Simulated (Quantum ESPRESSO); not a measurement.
# Te2Pd (Merenskyite) (P-3m1) in Quantum ESPRESSO: notebook

The runs below take Te2Pd (Merenskyite) through single point, equation of state, with PBEsol.

Program: Quantum ESPRESSO 7.5. These are calculated values, not measurements. Logs are shortened: lines on timing, memory, paths and dates and some standing lists are left out, and cuts for length are marked.

## 1. The crystal as given

The structure is trigonal, space group P-3m1 (No. 164). Conventional cell: a = 4.037 Å, b = 4.037 Å, c = 5.126 Å, α = 90.00°, β = 90.00°, γ = 120.00°. Te (site symmetry 3m) has 3 Pd at 2.66 Å as nearest neighbours. Pd (site symmetry -3m) has 6 Te at 2.66 Å as nearest neighbours.

## 2. Single point, PBEsol, 22.66 Å³/atom

Input file pw.in:

```
&CONTROL
  calculation = 'scf'
  prefix = 'pwscf'
  outdir = './tmp'
  pseudo_dir = './pseudo'
  tstress = .true.
  disk_io = 'nowf'
/
&SYSTEM
  ibrav = 0
  nat = 3
  ntyp = 2
  ecutwfc = 45
  ecutrho = 360
  nbnd = 21
  occupations = 'smearing'
  smearing = 'fd'
  degauss = 0.00367493
/
&ELECTRONS
  conv_thr = 6d-10
  electron_maxstep = 120
  mixing_beta = 0.5
/
ATOMIC_SPECIES
Te   127.6000 te_pbesol_v1.uspp.F.UPF
Pd   106.4200 pd_pbesol_v1.4.uspp.F.UPF
CELL_PARAMETERS angstrom
   3.9540993278    0.0000000000    0.0000000000
  -1.9770496639    3.4243504670    0.0000000000
   0.0000000000    0.0000000000    5.0215543105
ATOMIC_POSITIONS crystal
Te     0.6666666667    0.3333333333    0.7500000000
Te     0.3333333333    0.6666666667    0.2500000000
Pd     0.0000000000    0.0000000000    0.0000000000
K_POINTS automatic
8 8 5 0 0 0
```

Potentials or basis: GBRV 1.5 PBEsol.

The run is started by

```console
$ OMP_NUM_THREADS=1 mpirun -n 2 pw.x -nk 2 -in pw.in > pw.out
```

pw.out:

```text
This program is part of the open-source Quantum ESPRESSO suite
     for quantum simulation of materials; please cite
[... 13 lines left out ...]
     --------------------
     sticks:   dense  smooth     PW     G-vecs:    dense   smooth      PW
     Sum        1393     685    199                53085    18677    3017

     Using Slab Decomposition

     bravais-lattice index     =            0
     lattice parameter (alat)  =       7.4722  a.u.
     unit-cell volume          =     458.8392 (a.u.)^3
     number of atoms/cell      =            3
     number of atomic types    =            2
     number of electrons       =        28.00
     number of Kohn-Sham states=           21
     kinetic-energy cutoff     =      45.0000  Ry
     charge density cutoff     =     360.0000  Ry
     scf convergence threshold =      6.0E-10
     mixing beta               =       0.5000
     number of iterations used =            8  plain     mixing
     Exchange-correlation= SLA  PW   PSX  PSC
                           (   1   4  10   8   0   0   0)

     celldm(1)=   7.472165  celldm(2)=   0.000000  celldm(3)=   0.000000
     celldm(4)=   0.000000  celldm(5)=   0.000000  celldm(6)=   0.000000

     crystal axes: (cart. coord. in units of alat)
               a(1) = (   1.000000   0.000000   0.000000 )
               a(2) = (  -0.500000   0.866025   0.000000 )
               a(3) = (   0.000000   0.000000   1.269962 )

     reciprocal axes: (cart. coord. in units 2 pi/alat)
               b(1) = (  1.000000  0.577350 -0.000000 )
               b(2) = (  0.000000  1.154701  0.000000 )
               b(3) = (  0.000000 -0.000000  0.787425 )

     PseudoPot. # 1 for Te read from file:
     te_pbesol_v1.uspp.F.UPF
     Pseudo is Ultrasoft + core correction, Zval =  6.0
     Generated by new atomic code, or converted to UPF format
     Using radial grid of  891 points,  5 beta functions with:
                l(1) =   0
                l(2) =   0
                l(3) =   1
                l(4) =   1
                l(5) =   2
     Q(r) pseudized with  6 coefficients,  rinner =    1.800   1.800   1.800
                                                       1.800   1.800

     PseudoPot. # 2 for Pd read from file:
     pd_pbesol_v1.4.uspp.F.UPF
     Pseudo is Ultrasoft + core correction, Zval = 16.0
     Generated by new atomic code, or converted to UPF format
     Using radial grid of  887 points,  6 beta functions with:
                l(1) =   0
                l(2) =   0
                l(3) =   1
                l(4) =   1
                l(5) =   2
                l(6) =   2
     Q(r) pseudized with  8 coefficients,  rinner =    1.130   1.130   1.130
                                                       1.130   1.130

     atomic species   valence    mass     pseudopotential
     Te                6.00   127.60000     Te( 1.00)
     Pd               16.00   106.42000     Pd( 1.00)

     12 Sym. Ops., with inversion, found

   Cartesian axes

     site n.     atom                  positions (alat units)
         1        Te     tau(   1) = (   0.5000000   0.2886751   0.9524712  )
         2        Te     tau(   2) = (  -0.0000000   0.5773503   0.3174904  )
         3        Pd     tau(   3) = (   0.0000000   0.0000000   0.0000000  )

     number of k points=    40  Fermi-Dirac smearing, width (Ry)=  0.0037
                       cart. coord. in units 2pi/alat
        k(    1) = (   0.0000000   0.0000000   0.0000000), wk =   0.0062500
        k(    2) = (   0.0000000   0.0000000   0.1574851), wk =   0.0125000
        k(    3) = (   0.0000000   0.0000000   0.3149702), wk =   0.0125000
        k(    4) = (   0.0000000   0.1443376   0.0000000), wk =   0.0375000
        k(    5) = (   0.0000000   0.1443376   0.1574851), wk =   0.0375000
        k(    6) = (   0.0000000   0.1443376   0.3149702), wk =   0.0375000
[... 32 lines left out ...]
        k(   39) = (  -0.1250000   0.5051815  -0.1574851), wk =   0.0750000
        k(   40) = (  -0.1250000   0.5051815  -0.3149702), wk =   0.0750000

     Dense  grid:    53085 G-vectors     FFT dimensions: (  45,  45,  60)

     Smooth grid:    18677 G-vectors     FFT dimensions: (  32,  32,  45)

     Initial potential from superposition of free atoms

     starting charge      27.4996, renormalised to      28.0000

     negative rho (up, down):  7.124E-02 0.000E+00
     Starting wfcs are   20 randomized atomic wfcs +    1 random wfcs

     Self-consistent Calculation

     iteration #  1     ecut=    45.00 Ry     beta= 0.50
     Davidson diagonalization with overlap
     ethr =  1.00E-02,  avg # of iterations =  5.1

     negative rho (up, down):  7.008E-02 0.000E+00

     total energy              =    -249.85588078 Ry
     estimated scf accuracy    <       3.14359897 Ry

     iteration #  2     ecut=    45.00 Ry     beta= 0.50
     Davidson diagonalization with overlap
     ethr =  1.00E-02,  avg # of iterations =  2.0

     negative rho (up, down):  7.248E-02 0.000E+00

     total energy              =    -251.17021236 Ry
     estimated scf accuracy    <       4.56855340 Ry

     iteration #  3     ecut=    45.00 Ry     beta= 0.50
     Davidson diagonalization with overlap
     ethr =  1.00E-02,  avg # of iterations =  2.0

     negative rho (up, down):  7.315E-02 0.000E+00

     total energy              =    -251.52118247 Ry
     estimated scf accuracy    <       0.30196542 Ry

     iteration #  4     ecut=    45.00 Ry     beta= 0.50
     Davidson diagonalization with overlap
     ethr =  1.08E-03,  avg # of iterations =  2.0
[... 46 lines left out ...]
     negative rho (up, down):  7.409E-02 0.000E+00

     total energy              =    -251.56278576 Ry
     estimated scf accuracy    <       0.00000054 Ry

     iteration # 10     ecut=    45.00 Ry     beta= 0.50
     Davidson diagonalization with overlap
     ethr =  1.70E-09,  avg # of iterations =  1.6

     negative rho (up, down):  7.409E-02 0.000E+00

     total energy              =    -251.56278581 Ry
     estimated scf accuracy    <       0.00000003 Ry

     iteration # 11     ecut=    45.00 Ry     beta= 0.50
     Davidson diagonalization with overlap
     ethr =  1.20E-10,  avg # of iterations =  2.0

     negative rho (up, down):  7.409E-02 0.000E+00

     End of self-consistent calculation

          k = 0.0000 0.0000 0.0000 (  2295 PWs)   bands (ev):

   -40.1396 -40.1396 -40.0047  -3.0090   0.8385   4.5223   5.3430   5.3430
     7.2788   7.2788   8.7120  11.0646  11.0646  12.1880  12.1880  13.1369
    14.0956  16.9128  17.5931  17.5931  21.2464

          k = 0.0000 0.0000 0.1575 (  2312 PWs)   bands (ev):

   -40.1396 -40.1396 -40.0047  -2.8103   0.1574   5.3274   5.3700   5.3700
     7.2636   7.2636   8.7895  10.7778  10.7778  12.3616  12.6169  12.6169
    14.3667  17.1935  17.1935  17.3829  20.1406

          k = 0.0000 0.0000 0.3150 (  2312 PWs)   bands (ev):

   -40.1396 -40.1396 -40.0047  -2.2895  -0.9111   5.4147   5.4147   6.5152
     7.2415   7.2415   9.1213  10.4577  10.4577  10.8820  13.2466  13.2466
    15.4141  16.6229  16.6229  17.6490  19.0015

          k = 0.0000 0.1443 0.0000 (  2310 PWs)   bands (ev):

   -40.1405 -40.1398 -40.0045  -2.8348   0.7238   4.7137   5.4394   5.4781
     7.1654   7.2178   8.5964   9.8610  10.3936  11.6570  12.7295  13.1333
    15.1201  16.9578  18.0063  18.0578  19.7369

          k = 0.0000 0.1443 0.1575 (  2315 PWs)   bands (ev):

   -40.1405 -40.1398 -40.0045  -2.6415   0.1511   4.9817   5.4283   5.8981
     7.0868   7.2186   8.6329   9.6971  10.8662  11.9874  12.2290  12.6208
    15.1735  16.4622  18.3043  18.5376  18.8556
[... 21 lines left out ...]
   -40.1427 -40.1404 -40.0042  -1.7015  -0.6376   4.8256   5.6531   6.0562
     7.0096   7.1017   8.1155   9.9513  10.2030  10.7939  11.7281  12.0069
    15.1847  16.8600  18.5169  19.7609  19.9923

          k = 0.0000 0.4330 0.0000 (  2332 PWs)   bands (ev):

   -40.1449 -40.1409 -40.0038  -1.6220  -0.0447   5.2204   5.9770   6.0169
     6.7635   7.1763   7.8573   8.3339   8.4316   9.3557  11.8405  13.7799
    14.9356  17.5211  17.6326  17.9752  20.2582

          k = 0.0000 0.4330 0.1575 (  2337 PWs)   bands (ev):

   -40.1449 -40.1409 -40.0038  -1.5239  -0.0646   4.6386   5.6398   5.8457
     7.0716   7.2816   7.8377   8.6460   8.7507  10.4210  11.4941  12.7563
    15.0768  16.1168  18.8554  20.1783  20.4598

          k = 0.0000 0.4330 0.3150 (  2346 PWs)   bands (ev):

   -40.1449 -40.1409 -40.0038  -1.1810  -0.4138   4.3996   5.3288   5.7908
     7.2551   7.2675   7.9419   8.2680   9.2499  11.2706  11.7507  11.9707
    15.4284  16.2097  19.6729  20.2659  20.5697

          k = 0.0000-0.5774 0.0000 (  2342 PWs)   bands (ev):

   -40.1458 -40.1411 -40.0036  -1.0449  -0.4893   4.7973   6.0845   6.3583
     7.4905   7.5208   7.6309   7.7673   8.0430   8.6807  11.3962  13.9129
    14.8742  17.1461  17.3777  17.8746  22.4874

          k = 0.0000-0.5774 0.1575 (  2350 PWs)   bands (ev):

   -40.1458 -40.1411 -40.0037  -0.9661  -0.4712   4.5302   5.9567   5.9809
     7.2868   7.5026   7.6100   7.9296   8.0875   9.4777  12.2657  13.0068
    15.1125  15.7080  18.6736  19.7814  22.0014

          k = 0.0000-0.5774 0.3150 (  2336 PWs)   bands (ev):

   -40.1458 -40.1411 -40.0037  -0.8071  -0.4675   4.1579   5.4111   5.8483
     7.0243   7.4967   7.6127   7.9962   8.6552  10.6403  11.8638  12.8139
    15.7590  16.0342  19.0468  20.1252  20.9798

          k = 0.1250 0.2165 0.0000 (  2334 PWs)   bands (ev):

   -40.1420 -40.1403 -40.0043  -2.4998   0.5172   5.0713   5.6193   5.6984
     6.9730   7.0523   8.2363   9.0395   9.2335  11.8008  12.2739  13.0691
    16.0840  16.3419  18.0979  19.1149  19.5962

          k = 0.1250 0.2165 0.1575 (  2334 PWs)   bands (ev):

   -40.1420 -40.1403 -40.0043  -2.3137   0.0961   4.9206   5.6110   6.2477
     6.8221   7.0950   8.2787   9.2646   9.6313  10.8443  12.3206  13.2973
    15.8023  16.8868  17.7358  18.6501  19.5321

          k = 0.1250 0.2165 0.3150 (  2338 PWs)   bands (ev):

   -40.1420 -40.1403 -40.0043  -1.8189  -0.7285   4.9372   5.6113   6.5275
     6.8822   7.0999   8.3434   9.6340  10.3582  10.6483  11.3733  13.0652
    16.1650  16.9669  17.2455  18.8351  19.3323

          k = 0.1250 0.3608 0.0000 (  2344 PWs)   bands (ev):

   -40.1440 -40.1410 -40.0039  -1.8907   0.1611   5.5944   5.7456   5.9727
     6.3880   7.0301   7.7447   8.4738   8.5473  10.7010  12.0205  12.9120
    15.5942  16.7376  17.8287  18.9670  19.8490

          k = 0.1250 0.3608 0.1575 (  2341 PWs)   bands (ev):
[... 79 lines left out ...]
   -40.1427 -40.1403 -40.0042  -2.1441   0.0090   5.0162   5.7747   6.2124
     6.9474   7.0138   8.4941   8.7866   9.3570   9.4484  13.3457  13.4003
    16.0768  16.6939  17.9774  18.0733  19.7507

          k = 0.0000 0.2887-0.3150 (  2337 PWs)   bands (ev):

   -40.1427 -40.1404 -40.0042  -1.6519  -0.7247   4.8653   5.7435   6.2493
     7.0155   7.1090   8.3564   9.2089   9.7498  10.1657  12.4460  12.6695
    16.0511  16.5925  18.5637  18.8213  19.4642

          k = 0.0000 0.4330-0.1575 (  2337 PWs)   bands (ev):

   -40.1449 -40.1409 -40.0038  -1.4281  -0.2757   4.9955   5.9964   6.1059
     6.8870   7.1018   7.7877   8.4343   8.5925   8.8272  13.1565  13.2112
    15.4077  15.8852  18.5785  19.5132  20.2740

          k = 0.0000 0.4330-0.3150 (  2346 PWs)   bands (ev):

   -40.1449 -40.1409 -40.0038  -1.0009  -0.6662   4.6060   5.5065   5.8686
     7.1811   7.1821   7.8640   8.0917   9.0770  10.3204  12.0461  12.9688
    15.6798  16.6915  18.5337  20.2210  20.5578

          k =-0.1250 0.3608-0.1575 (  2341 PWs)   bands (ev):

   -40.1440 -40.1410 -40.0039  -1.7108  -0.0979   5.1219   5.7912   6.1935
     6.6540   7.0507   7.8345   8.2519   9.1243   9.6828  12.2842  13.4477
    16.2906  16.7781  17.5865  18.8874  19.7310

          k =-0.1250 0.3608-0.3150 (  2331 PWs)   bands (ev):

   -40.1439 -40.1410 -40.0039  -1.2642  -0.6213   4.7898   5.4648   6.2120
     6.7982   7.2412   7.9670   8.4623   9.2122  10.1282  11.7608  13.5538
    16.3602  17.1597  18.2585  19.0805  19.9715

          k =-0.1250 0.5052-0.1575 (  2349 PWs)   bands (ev):

   -40.1453 -40.1416 -40.0037  -1.0202  -0.4195   4.8305   5.7389   6.4165
     6.5363   7.2076   7.6071   7.8448   8.5103   9.6121  11.9671  13.0057
    15.7656  16.6009  17.9345  20.1019  20.8578

          k =-0.1250 0.5052-0.3150 (  2349 PWs)   bands (ev):

   -40.1453 -40.1416 -40.0037  -0.7038  -0.6091   4.4711   5.2536   6.1708
     6.8886   7.2593   7.6095   7.8017   8.6341   9.8052  12.1990  13.6882
    16.2347  16.8310  18.7645  20.1311  20.2716

     the Fermi energy is    11.3223 ev

!    total energy              =    -251.56278582 Ry
     estimated scf accuracy    <          2.8E-10 Ry
     smearing contrib. (-TS)   =      -0.00110791 Ry
     internal energy E=F+TS    =    -251.56167791 Ry

     The total energy is F=E-TS. E is the sum of the following terms:
     one-electron contribution =    -118.31762696 Ry
     hartree contribution      =      75.38101236 Ry
     xc contribution           =     -60.12424906 Ry
     ewald contribution        =    -148.50081425 Ry

     convergence has been achieved in  11 iterations

     Computing stress (Cartesian axis) and pressure

     negative rho (up, down):  7.409E-02 0.000E+00
          total   stress  (Ry/bohr**3)                   (kbar)     P=      114.18
   0.00086119  -0.00000000   0.00000000          126.69       -0.00        0.00
   0.00000000   0.00086119   0.00000000            0.00      126.69        0.00
   0.00000000   0.00000000   0.00060618            0.00        0.00       89.17

=------------------------------------------------------------------------------=
   JOB DONE.
=------------------------------------------------------------------------------=
```

It took 13 s on 2 MPI ranks of Intel Xeon 6975P-C (Granite Rapids), shared host; peak memory 0.34 GiB.

Results:

```
Free energy            : -3422.6861 eV
Pressure               : 11.4 GPa
Band gap on the k mesh : none (metal or under the smearing width)
```

## 3. Single point, PBEsol, 23.15 Å³/atom

pw.in, as its differences from that of step 2:

```diff
@@ -28,5 +28,5 @@
 CELL_PARAMETERS angstrom
-   3.9540993278    0.0000000000    0.0000000000
-  -1.9770496639    3.4243504670    0.0000000000
-   0.0000000000    0.0000000000    5.0215543105
+   3.9819460152    0.0000000000    0.0000000000
+  -1.9909730076    3.4484664057    0.0000000000
+   0.0000000000    0.0000000000    5.0569185342
 ATOMIC_POSITIONS crystal
```

Potentials or basis: GBRV 1.5 PBEsol.

The run is started by

```console
$ OMP_NUM_THREADS=1 mpirun -n 2 pw.x -nk 2 -in pw.in > pw.out
```

It took 14 s on 2 MPI ranks of Intel Xeon 6975P-C (Granite Rapids), shared host; peak memory 0.32 GiB.

The run converged. Its results:

```yaml
Free_energy: -3422.7764 eV
Pressure: 8.5 GPa
Band_gap_on_the_k_mesh: none (metal or under the smearing width)
```

## 4. Single point, PBEsol, 23.63 Å³/atom

pw.in, as its differences from that of step 3:

```diff
@@ -28,5 +28,5 @@
 CELL_PARAMETERS angstrom
-   3.9819460152    0.0000000000    0.0000000000
-  -1.9909730076    3.4484664057    0.0000000000
-   0.0000000000    0.0000000000    5.0569185342
+   4.0094085797    0.0000000000    0.0000000000
+  -2.0047042898    3.4722496842    0.0000000000
+   0.0000000000    0.0000000000    5.0917949365
 ATOMIC_POSITIONS crystal
```

The run is started by

```console
$ OMP_NUM_THREADS=1 mpirun -n 2 pw.x -nk 2 -in pw.in > pw.out
```

Wall time 14 s (2 MPI ranks of Intel Xeon 6975P-C (Granite Rapids), shared host); peak memory 0.34 GiB.

It converged, with:

* Free energy: -3422.8416 eV
* Pressure: 5.9 GPa
* Band gap on the k mesh: none (metal or under the smearing width)

## 5. Single point, PBEsol, 24.11 Å³/atom

pw.in, as its differences from that of step 4:

```diff
@@ -28,5 +28,5 @@
 CELL_PARAMETERS angstrom
-   4.0094085797    0.0000000000    0.0000000000
-  -2.0047042898    3.4722496842    0.0000000000
-   0.0000000000    0.0000000000    5.0917949365
+   4.0365000000    0.0000000000    0.0000000000
+  -2.0182500000    3.4957115424    0.0000000000
+   0.0000000000    0.0000000000    5.1262000000
 ATOMIC_POSITIONS crystal
```

The run is started by

```console
$ OMP_NUM_THREADS=1 mpirun -n 2 pw.x -nk 2 -in pw.in > pw.out
```

It took 16 s on 2 MPI ranks of Intel Xeon 6975P-C (Granite Rapids), shared host; peak memory 0.34 GiB.

Results (log left out):

```yaml
Free_energy: -3422.8845 eV
Pressure: 3.5 GPa
Band_gap_on_the_k_mesh: none (metal or under the smearing width)
```

## 6. Single point, PBEsol, 24.59 Å³/atom

pw.in, as its differences from that of step 5:

```diff
@@ -28,5 +28,5 @@
 CELL_PARAMETERS angstrom
-   4.0365000000    0.0000000000    0.0000000000
-  -2.0182500000    3.4957115424    0.0000000000
-   0.0000000000    0.0000000000    5.1262000000
+   4.0632325671    0.0000000000    0.0000000000
+  -2.0316162836    3.5188626247    0.0000000000
+   0.0000000000    0.0000000000    5.1601493337
 ATOMIC_POSITIONS crystal
```

Potentials or basis: GBRV 1.5 PBEsol.

The run is started by

```console
$ OMP_NUM_THREADS=1 mpirun -n 2 pw.x -nk 2 -in pw.in > pw.out
```

Run time: 16 s. Hardware: 2 MPI ranks of Intel Xeon 6975P-C (Granite Rapids), shared host; peak memory 0.34 GiB.

The run converged. Its results:

```yaml
Free_energy: -3422.9075 eV
Pressure: 1.4 GPa
Band_gap_on_the_k_mesh: none (metal or under the smearing width)
```

## 7. Single point, PBEsol, 25.08 Å³/atom

pw.in, as its differences from that of step 6:

```diff
@@ -28,5 +28,5 @@
 CELL_PARAMETERS angstrom
-   4.0632325671    0.0000000000    0.0000000000
-  -2.0316162836    3.5188626247    0.0000000000
-   0.0000000000    0.0000000000    5.1601493337
+   4.0896179335    0.0000000000    0.0000000000
+  -2.0448089668    3.5417130222    0.0000000000
+   0.0000000000    0.0000000000    5.1936577359
 ATOMIC_POSITIONS crystal
```

The run is started by

```console
$ OMP_NUM_THREADS=1 mpirun -n 2 pw.x -nk 2 -in pw.in > pw.out
```

Wall time 16 s (2 MPI ranks of Intel Xeon 6975P-C (Granite Rapids), shared host); peak memory 0.36 GiB.

Results (log left out):

```yaml
Free_energy: -3422.9127 eV
Pressure: -0.4 GPa
Band_gap_on_the_k_mesh: none (metal or under the smearing width)
```

## 8. Single point, PBEsol, 25.56 Å³/atom

pw.in, as its differences from that of step 7:

```diff
@@ -28,5 +28,5 @@
 CELL_PARAMETERS angstrom
-   4.0896179335    0.0000000000    0.0000000000
-  -2.0448089668    3.5417130222    0.0000000000
-   0.0000000000    0.0000000000    5.1936577359
+   4.1156671577    0.0000000000    0.0000000000
+  -2.0578335789    3.5642723121    0.0000000000
+   0.0000000000    0.0000000000    5.2267392503
 ATOMIC_POSITIONS crystal
```

The run is started by

```console
$ OMP_NUM_THREADS=1 mpirun -n 2 pw.x -nk 2 -in pw.in > pw.out
```

Wall time 16 s (2 MPI ranks of Intel Xeon 6975P-C (Granite Rapids), shared host); peak memory 0.36 GiB.

The run converged. Its results:

| Property | Result |
| --- | --- |
| Free energy | -3422.9023 eV |
| Pressure | -2.0 GPa |
| Band gap on the k mesh | none (metal or under the smearing width) |

## 9. Equation of state, PBEsol

Potentials or basis: GBRV 1.5 PBEsol.

No new run: the results of the series are fitted here.

Results:

```
Equilibrium volume                        : 24.99 Å³/atom
Bulk modulus at fixed shape and positions : 92 GPa
Pressure derivative of the bulk modulus   : 5.0
```

Energy against volume, from the lowest point:
```csv
volume (Å³/atom),energy (meV/atom)
22.664,75.56
23.147,45.46
23.629,23.71
24.111,9.42
24.593,1.76
25.075,0.00
25.558,3.49
```

Caveat: the cell was scaled at fixed shape and fractional positions, which overstates the stiffness of a crystal with free parameters, most of all of layers and chains. Spin-orbit coupling is left out, which matters for the levels of Te.
